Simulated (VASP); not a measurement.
Set up this calculation in VASP 6.6.1, as the native input.

| Quantity | Value |
| --- | --- |
| Task | band structure |
| Functional | PBE |
| Potentials or basis | VASP PAW PBE potentials, release 64 (Cs_sv, Sn_d, Br) |
| Cutoff | 520 eV |
| k mesh | 4 × 4 × 4 |
| Occupations | gaussian, width 0.03 eV |
| Spin | no spin polarisation |
| Further INCAR settings | ALGO = Normal; EDIFF = 1e-06 |

The structure of Cs2SnBr6 lies in POSCAR:

```
Cs2SnBr6                                
1.0
    0.0000000000      5.4079703088      5.4079703088
    5.4079703088      0.0000000000      5.4079703088
    5.4079703088      5.4079703088      0.0000000000
  Cs              Sn              Br            
     2     1     6
Direct
     0.7500000000000000    0.7500000000000000    0.7500000000000000
     0.2500000000000000    0.2500000000000000    0.2500000000000000
     0.0000000000000000    0.0000000000000000    0.0000000000000000
     0.2425714188533945    0.2425714188533945    0.7574285811466055
     0.7574285811466055    0.7574285811466055    0.2425714188533945
     0.7574285811466055    0.2425714188533945    0.2425714188533945
     0.2425714188533945    0.7574285811466055    0.2425714188533945
     0.2425714188533945    0.7574285811466055    0.7574285811466055
     0.7574285811466055    0.2425714188533945    0.7574285811466055
```

The cell is a database's computed one.

One way to write it, as run:

INCAR

```
ALGO     = Normal         # electronic algorithm
EDIFF    = 1E-6           # SCF threshold, eV
ENCUT    = 520            # plane-wave cutoff, eV
GGA      = PE             # functional
ISIF     = 2              # what is computed and relaxed
ISMEAR   = 0              # smearing method
KPAR     = 4            
LASPH    = T              # aspherical terms in the spheres
LCHARG   = F              # write CHGCAR
LREAL    = F              # projectors in reciprocal space
LWAVE    = F              # write WAVECAR
NELM     = 80             # most SCF steps
PREC     = Accurate       # precision mode
SIGMA    = 0.03           # smearing width, eV
```

KPOINTS

```
k-points
0
Gamma
  4 4 4
```

KPOINTS_OPT

```
explicit points
302
Reciprocal
 0.0000000000  0.0000000000  0.0000000000 1
 0.0263157895  0.0000000000  0.0263157895 1
 0.0526315789  0.0000000000  0.0526315789 1
 0.0789473684  0.0000000000  0.0789473684 1
 0.1052631579  0.0000000000  0.1052631579 1
 0.1315789474  0.0000000000  0.1315789474 1
[... 294 lines left out ...]
 0.4783631500  0.0216368500  0.5000000000 1
 0.5216368500 -0.0216368500  0.5000000000 1
```

Potentials or basis: VASP PAW PBE potentials, release 64 (Cs_sv, Sn_d, Br).

Run with:

```sh
$ cat potpaw_PBE.64/Cs_sv/POTCAR potpaw_PBE.64/Sn_d/POTCAR potpaw_PBE.64/Br/POTCAR > POTCAR
$ mpirun -np 4 vasp_std > vasp.out
```

It gave:

- Pressure: 1.8 GPa
- Largest force: 0.183 eV/Å
- Band gap on the k mesh: 1.35 eV, direct
- Band gap along the path: 1.35 eV, direct

Caveat: spin-orbit coupling is left out, which moves the levels of the heavy elements.

Run time: 16 min on 4 MPI ranks on Intel(R) Xeon(R) Platinum 8259CL CPU @ 2.50GHz (Skylake/Cascade Lake) (shared host), peak memory 0.62 GiB a rank.
